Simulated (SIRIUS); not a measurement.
# CuO (Tenorite) (Cc) in SIRIUS: equation of state, part 2 of 2

SIRIUS 7.12.0. Earlier steps stand in the parts before.

## Step 4: Single point, PBE, 9.96 Å³/atom (volume scaled by 0.98)

The input, sirius.json:

```json
{
  "control": {
    "processing_unit": "cpu",
    "verbosity": 2,
    "num_bands_to_print": 35,
    "print_forces": true,
    "print_stress": true
  },
  "parameters": {
    "electronic_structure_method": "pseudopotential",
    "xc_functionals": ["XC_GGA_X_PBE", "XC_GGA_C_PBE"],
    "gk_cutoff": 9.6,
    "pw_cutoff": 19.2,
    "ngridk": [10, 10, 5],
    "shiftk": [0, 0, 0],
    "smearing": "fermi_dirac",
    "smearing_width": 0.0018374661,
    "num_bands": 35,
    "num_mag_dims": 0,
    "num_dft_iter": 100,
    "energy_tol": 1e-08,
    "density_tol": 1e-06
  },
  "iterative_solver": {
    "type": "davidson",
    "min_tolerance": 1e-10
  },
  "mixer": {
    "type": "anderson",
    "beta": 0.7,
    "max_history": 8
  },
  "settings": {
    "tol_ne": 1e-10,
    "pseudo_grid_cutoff": 6.5
  },
  "unit_cell": {
    "lattice_vectors": [
      [4.401008909333, -3.216125504906, 0.0],
      [4.401008909333, 3.216125504906, 0.0],
      [-1.615297543032, 0.0, 9.496779749877]
    ],
    "atom_coordinate_units": "lattice",
    "atom_types": ["Cu", "O"],
    "atom_files": {
      "Cu": "Cu.json",
      "O": "O.json"
    },
    "atoms": {
      "Cu": [
        [0.4968, 0.0032, 0.5],
        [0.0032, 0.4968, 0.0]
      ],
      "O": [
        [0.4056, 0.5714, 0.7537],
        [0.5714, 0.4056, 0.2537]
      ]
    }
  }
}
```

Potentials or basis: PseudoDojo 0.4.1 PBE standard (scalar relativistic).

Run with:

```sh
$ upf_to_json Cu.upf
$ upf_to_json O.upf
$ OMP_NUM_THREADS=4 sirius.scf --input=sirius.json --output=out.json --task=0
```

Output:

```text
[info] SIRIUS version : 7.12.0
[info] number of MPI ranks           : 1
[info] MPI grid                      : 1 1
[info] maximum number of OMP threads : 4
[fft] FFT context for density and potential
[fft] =====================================
[fft]   comm size                             : 1
[fft]   plane wave cutoff                     : 19.2
[fft]   grid size                             : 36 36 64   total : 82944
[fft]   grid limits                           : -17 18   -17 18   -31 32
[fft]   number of G-vectors within the cutoff : 16100
[fft]   local number of G-vectors             : 16100
[fft]   number of G-shells                    : 8363
[fft] FFT context for coarse grid
[fft] =====================================
[fft]   comm size                             : 1
[fft]   plane wave cutoff                     : 19.2
[fft]   grid size                             : 36 36 64   total : 82944
[fft]   grid limits                           : -17 18   -17 18   -31 32
[fft]   number of G-vectors within the cutoff : 16100
[fft]   local number of G-vectors             : 16100
[fft]   number of G-shells                    : 8363
[unit cell] lattice vectors
[unit cell]   a1 :       4.4010089093     -3.2161255049      0.0000000000
[unit cell]   a2 :       4.4010089093      3.2161255049      0.0000000000
[unit cell]   a3 :      -1.6152975430      0.0000000000      9.4967797499
[unit cell] reciprocal lattice vectors
[unit cell]   b1 :       0.7138346498     -0.9768252666      0.1214154046
[unit cell]   b2 :       0.7138346498      0.9768252666      0.1214154046
[unit cell]   b3 :      -0.0000000000      0.0000000000      0.6616121962
[unit cell] unit cell volume :       268.83858290 [a.u.^3]
[unit cell] 1/sqrt(omega)    :         0.06098938
[unit cell] MT volume        :         0.00000000 ( 0.00%)
[unit cell] IT volume        :       268.83858290 (100.00%)
[unit cell] number of atom types : 2
[unit cell] type id : 0 symbol : Cu mt_radius :  14.910000 num_atoms : 2
[unit cell] type id : 1 symbol :  O mt_radius :   9.350000 num_atoms : 2
[unit cell] total number of atoms : 4
[unit cell] number of symmetry classes : 2
[unit cell] number of PAW atoms : 0
[unit cell] atom id  type id  class id             position                      vector_field
[unit cell] ------------------------------------------------------------------------------------------
[unit cell]      0        0        0      0.49680   0.00320   0.50000      0.00000   0.00000   0.00000
[unit cell]      1        0        0      0.00320   0.49680   0.00000      0.00000   0.00000   0.00000
[unit cell]      2        1        1      0.40560   0.57140   0.75370      0.00000   0.00000   0.00000
[unit cell]      3        1        1      0.57140   0.40560   0.25370      0.00000   0.00000   0.00000
[unit cell] atom id         position (Cartesian, a.u.)
[unit cell] ---------------------------------------------
[unit cell]      0       1.392856   -1.587480    4.748390
[unit cell]      1       2.200504    1.587480    0.000000
[unit cell]      2       3.082336    0.533234    7.157723
[unit cell]      3       3.889985   -0.533234    2.409333
[unit cell] class id : 0 atom id : 0 1
[unit cell] class id : 1 atom id : 2 3
[unit cell] minimum bond length:     3.580262
[... 312 lines left out ...]
[find] --------------------------------------------------------------------------------
[find] total charge          : 50.000000
[find] Energy
[find] --------------------------------------------------------------------------------
[find] valence_eval_sum               :     -30.18553641
[find] <rho|V^{XC}>                   :     -57.51846231
[find] <rho|E^{XC}>                   :     -54.96168791
[find] <mag|B^{XC}>                   :       0.00000000
[find] <rho|V^{H}>                    :     269.18811750
[find] one-electron contribution      :    -241.85519160 (Ha),    -483.71038319 (Ry)
[find] hartree contribution           :     134.59405875
[find] xc contribution                :     -54.96168791
[find] ewald contribution             :    -249.98700938
[find] PAW contribution               :       0.00000000
[find] smearing (-TS)                 :      -0.00070507
[find] SCF correction                 :       0.00000081
[find] Total energy                   :    -412.20982933 (Ha),    -824.41965865 (Ry)
[find] Free energy (E-TS)             :    -412.21053440 (Ha),    -824.42106879 (Ry)
[find] band gap (eV)                  :       0.00000000
[find] Efermi                         :       0.47645148
[find] iteration : 12, RMS (target) : 4.8763e-07 (1.0000e-06) , energy difference (target) : -1.1372e-09 (1.0000e-08)
[find] bands are converged : true
[find] iterative solver converged : false
[find] converged after 13 SCF iterations!
[find] Charges and magnetic moments
[find] --------------------------------------------------------------------------------
[find] total charge          : 50.000000
[find] Energy
[find] --------------------------------------------------------------------------------
[find] valence_eval_sum               :     -30.18553641
[find] <rho|V^{XC}>                   :     -57.51846231
[find] <rho|E^{XC}>                   :     -54.96168791
[find] <mag|B^{XC}>                   :       0.00000000
[find] <rho|V^{H}>                    :     269.18811750
[find] one-electron contribution      :    -241.85519160 (Ha),    -483.71038319 (Ry)
[find] hartree contribution           :     134.59405875
[find] xc contribution                :     -54.96168791
[find] ewald contribution             :    -249.98700938
[find] PAW contribution               :       0.00000000
[find] smearing (-TS)                 :      -0.00070507
[find] SCF correction                 :       0.00000081
[find] Total energy                   :    -412.20982933 (Ha),    -824.41965865 (Ry)
[find] Free energy (E-TS)             :    -412.21053440 (Ha),    -824.42106879 (Ry)
[find] band gap (eV)                  :       0.00000000
[find] Efermi                         :       0.47645148
[ground_state] === stress tensor components [kbar] ===
[ground_state] === stress_kin ===
[ground_state] -143052.744311    0.000000 -553.101652
[ground_state]     0.000000-144537.896578    0.000000
[ground_state]  -553.101652    0.000000-142470.298848
[ground_state] === stress_har ===
[ground_state] -52553.569434    0.000000 3111.872671
[ground_state]     0.000000-41545.785657    0.000000
[ground_state]  3111.872671    0.000000-53196.965302
[ground_state] === stress_ewald ===
[ground_state] 85834.818708    0.000000 5447.494892
[ground_state]     0.000000103578.852231    0.000000
[ground_state]  5447.494892    0.00000084165.764657
[ground_state] === stress_vloc ===
[ground_state] 33166.657894    0.000000-8231.663735
[ground_state]     0.000000 5232.352499    0.000000
[ground_state] -8231.663735    0.00000035186.768002
[ground_state] === stress_xc ===
[ground_state]  3540.658246    0.000000    6.652086
[ground_state]     0.000000 3555.551945    0.000000
[ground_state]     6.652086    0.000000 3537.325798
[ground_state] === stress_core ===
[ground_state] 14162.124863    0.000000    1.812520
[ground_state]     0.00000014164.729835    0.000000
[ground_state]     1.812520    0.00000014163.195049
[ground_state] === stress_nonloc ===
[ground_state] 58809.280542    0.000000  239.372787
[ground_state]     0.00000059455.277210    0.000000
[ground_state]   239.372787    0.00000058520.812813
[ground_state] === stress_us_nl ===
[ground_state] 58809.280542    0.000000  239.372787
[ground_state]     0.00000059455.277210    0.000000
[ground_state]   239.372787    0.00000058520.812813
[ground_state] === stress_total ===
[ground_state]   -92.773492    0.000000   22.439569
[ground_state]     0.000000  -96.918514    0.000000
[ground_state]    22.439569    0.000000  -93.397832
[ground_state] ==== total Forces in Ha/bohr =====
[ground_state] atom:    0, force:      -0.0132237     -0.0074768      0.0051728
[ground_state] atom:    1, force:      -0.0132237      0.0074768      0.0051728
[ground_state] atom:    2, force:       0.0132225     -0.0049733     -0.0051719
[ground_state] atom:    3, force:       0.0132225      0.0049733     -0.0051719
[ground_state] ==== ultrasoft contribution from Qij =====
[ground_state] atom:    0, force:       0.0000000      0.0000000      0.0000000
[ground_state] atom:    1, force:       0.0000000      0.0000000      0.0000000
[ground_state] atom:    2, force:       0.0000000      0.0000000      0.0000000
[ground_state] atom:    3, force:       0.0000000      0.0000000      0.0000000
[ground_state] ==== non-local contribution from Beta-projector =====
[ground_state] atom:    0, force:      -0.0327690     -0.0311046      0.0177512
[ground_state] atom:    1, force:      -0.0327690      0.0311046      0.0177512
[ground_state] atom:    2, force:      -0.0211882     -0.1416433      0.0172339
[ground_state] atom:    3, force:      -0.0211882      0.1416433      0.0172339
[ground_state] ==== contribution from local potential =====
[ground_state] atom:    0, force:       0.5788285      0.5735991     -0.2818404
[ground_state] atom:    1, force:       0.5788285     -0.5735991     -0.2818404
[ground_state] atom:    2, force:      -0.5264433     -1.5542868      0.2481647
[ground_state] atom:    3, force:      -0.5264433      1.5542868      0.2481647
[ground_state] ==== contribution from core density =====
[ground_state] atom:    0, force:       0.0012960      0.0015149     -0.0008481
[ground_state] atom:    1, force:       0.0012960     -0.0015149     -0.0008481
[ground_state] atom:    2, force:       0.0002747      0.0047011     -0.0004603
[ground_state] atom:    3, force:       0.0002747     -0.0047011     -0.0004603
[ground_state] ==== Ewald forces from ions =====
[ground_state] atom:    0, force:      -0.5605794     -0.5514862      0.2701102
[ground_state] atom:    1, force:      -0.5605794      0.5514862      0.2701102
[ground_state] atom:    2, force:       0.5605794      1.6862556     -0.2701102
[ground_state] atom:    3, force:       0.5605794     -1.6862556     -0.2701102
[~DFT_ground_state] local op. applied: 140920
[~DFT_ground_state] evp. work count: 16408.8
[~DFT_ground_state] number of iterative solver steps: 4114
```

Results:

```
Free energy            : -11216.8201 eV
Pressure               : 9.4 GPa
Largest force          : 0.825 eV/Å
Band gap on the k mesh : none (metal or under the smearing width)
```

Caveat: the run has no spin polarisation; semilocal functionals often make such compounds metallic where correlation or magnetic order opens a gap, which also shifts bond lengths.

## Step 5: Single point, PBE, 10.16 Å³/atom

sirius.json: that of step 4 with these lines changed.

```diff
@@ -38,5 +38,5 @@
     "lattice_vectors": [
-      [4.401008909333, -3.216125504906, 0.0],
-      [4.401008909333, 3.216125504906, 0.0],
-      [-1.615297543032, 0.0, 9.496779749877]
+      [4.430746358104, -3.237856741934, 0.0],
+      [4.430746358104, 3.237856741934, 0.0],
+      [-1.626212046682, 0.0, 9.560949127168]
     ],
```

Run with:

```sh
$ upf_to_json Cu.upf
$ upf_to_json O.upf
$ OMP_NUM_THREADS=4 sirius.scf --input=sirius.json --output=out.json --task=0
```

Results (log left out):

```
Free energy            : -11216.8579 eV
Pressure               : 5.5 GPa
Largest force          : 0.762 eV/Å
Band gap on the k mesh : none (metal or under the smearing width)
```

Caveat: the run has no spin polarisation; semilocal functionals often make such compounds metallic where correlation or magnetic order opens a gap, which also shifts bond lengths.

## Step 6: Single point, PBE, 10.37 Å³/atom (volume scaled by 1.02)

sirius.json: that of step 5 with these lines changed.

```diff
@@ -38,5 +38,5 @@
     "lattice_vectors": [
-      [4.430746358104, -3.237856741934, 0.0],
-      [4.430746358104, 3.237856741934, 0.0],
-      [-1.626212046682, 0.0, 9.560949127168]
+      [4.460089904425, -3.259300126808, 0.0],
+      [4.460089904425, 3.259300126808, 0.0],
+      [-1.636981976835, 0.0, 9.624268516419]
     ],
```

Potentials or basis: PseudoDojo 0.4.1 PBE standard (scalar relativistic).

Run with:

```sh
$ upf_to_json Cu.upf
$ upf_to_json O.upf
$ OMP_NUM_THREADS=4 sirius.scf --input=sirius.json --output=out.json --task=0
```

The run converged. Its results:

- Free energy: -11216.8767 eV
- Pressure: 1.9 GPa
- Largest force: 0.732 eV/Å
- Band gap on the k mesh: none (metal or under the smearing width)

Caveat: the run has no spin polarisation; semilocal functionals often make such compounds metallic where correlation or magnetic order opens a gap, which also shifts bond lengths.

## Step 7: Single point, PBE, 10.57 Å³/atom (volume scaled by 1.04)

sirius.json: that of step 6 with these lines changed.

```diff
@@ -38,5 +38,5 @@
     "lattice_vectors": [
-      [4.460089904425, -3.259300126808, 0.0],
-      [4.460089904425, 3.259300126808, 0.0],
-      [-1.636981976835, 0.0, 9.624268516419]
+      [4.489052338717, -3.280465006302, 0.0],
+      [4.489052338717, 3.280465006302, 0.0],
+      [-1.647612027759, 0.0, 9.686765517647]
     ],
```

Run with:

```sh
$ upf_to_json Cu.upf
$ upf_to_json O.upf
$ OMP_NUM_THREADS=4 sirius.scf --input=sirius.json --output=out.json --task=0
```

It converged, with:

- Free energy: -11216.8785 eV
- Pressure: -1.2 GPa
- Largest force: 0.722 eV/Å
- Band gap on the k mesh: none (metal or under the smearing width)

Caveat: the run has no spin polarisation; semilocal functionals often make such compounds metallic where correlation or magnetic order opens a gap, which also shifts bond lengths.

## Step 8: Single point, PBE, 10.77 Å³/atom (volume scaled by 1.06)

sirius.json: that of step 7 with these lines changed.

```diff
@@ -38,5 +38,5 @@
     "lattice_vectors": [
-      [4.489052338717, -3.280465006302, 0.0],
-      [4.489052338717, 3.280465006302, 0.0],
-      [-1.647612027759, 0.0, 9.686765517647]
+      [4.517645799638, -3.30136025117, 0.0],
+      [4.517645799638, 3.30136025117, 0.0],
+      [-1.658106654863, 0.0, 9.748466324536]
     ],
```

Run with:

```sh
$ upf_to_json Cu.upf
$ upf_to_json O.upf
$ OMP_NUM_THREADS=4 sirius.scf --input=sirius.json --output=out.json --task=0
```

Results (log left out):

```
Free energy            : -11216.8650 eV
Pressure               : -4.1 GPa
Largest force          : 0.719 eV/Å
Band gap on the k mesh : none (metal or under the smearing width)
```

Caveat: the run has no spin polarisation; semilocal functionals often make such compounds metallic where correlation or magnetic order opens a gap, which also shifts bond lengths.

## Step 9: Equation of state, PBE

Potentials or basis: PseudoDojo 0.4.1 PBE standard (scalar relativistic).

This step only gathers the single runs of the series.

What came out:

```
Equilibrium volume                        : 10.49 Å³/atom
Bulk modulus at fixed shape and positions : 162 GPa
Pressure derivative of the bulk modulus   : 4.7
```

Energy against volume, from the lowest point:
```csv
volume (Å³/atom),energy (meV/atom)
9.553,50.04
9.756,29.35
9.959,14.60
10.163,5.15
10.366,0.45
10.569,0.00
10.772,3.36
```

Caveat: the cell was scaled at fixed shape and fractional positions, which overstates the stiffness of a crystal with free parameters, most of all of layers and chains; the run has no spin polarisation.
